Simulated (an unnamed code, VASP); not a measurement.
**AgBr: VASP beside the unnamed code**

```
Ag Br
1.0
     0.00000    2.90792    2.90792
     2.90792    0.00000    2.90792
     2.90792    2.90792    0.00000
Ag Br
1 1
Direct
  0.00000 0.00000 0.00000
  0.50000 0.50000 0.50000
```

Change from the starting cell: volume scaled by 1.04.

Alike in both runs: task single point; functional PBEsol; k mesh 8 × 8 × 8; occupations fermi-dirac, width 0.05 eV; no spin polarisation.

|  | VASP | unnamed code |
| --- | --- | --- |
| version | VASP 6.6.1 | unnamed code |
| potentials or method | VASP PAW PBE potentials, release 64 (Ag, Br) | unnamed-code PAW |
| plane-wave cutoff (eV) | 520 | 420 |
| valence electrons in the cell | 18 | 26 |

|  | VASP | unnamed code | unnamed code less VASP |
| --- | --- | --- | --- |
| gap on the k mesh at the Fermi level (eV) | 0.52 | 0.52 | 0.000 |
| least direct gap on the mesh (eV) | 2.33 | 2.33 | +0.001 |
| pressure (GPa) | -3.2 | -3.2 | +0.04 |

With one functional, cell and mesh, what is left measures potentials, basis and numerics. The two sets of potentials don't hold the same shells in valence.

Caveats: the PAW data sets were made with another functional, which shifts forces and pressure a little (VASP); the PAW data sets come from PBE, with cores solved anew for the run's functional, which leaves a small shift of forces and pressure (unnamed code). A k mesh can miss the band edges.

Run times:

|  | VASP | unnamed code |
| --- | --- | --- |
| wall time | not given | 1.1 s |
| run on | 1 core | 2 threads |
| processor | Intel Xeon Platinum 8375C (Ice Lake) | Arm Neoverse V1 |
| launch command | `mpirun -np 1 vasp_std > vasp.out` | `dft run input.yaml --threads 2 --pin off --max-ram 5120MiB --backend cpu --events-out ev --progress --plain --runs-dir out` |

Each run was timed once on a host shared with other jobs, which can slow it. A run may also have computed things that aren't shown. The unnamed code was a development build. These times show the scale of the cost.
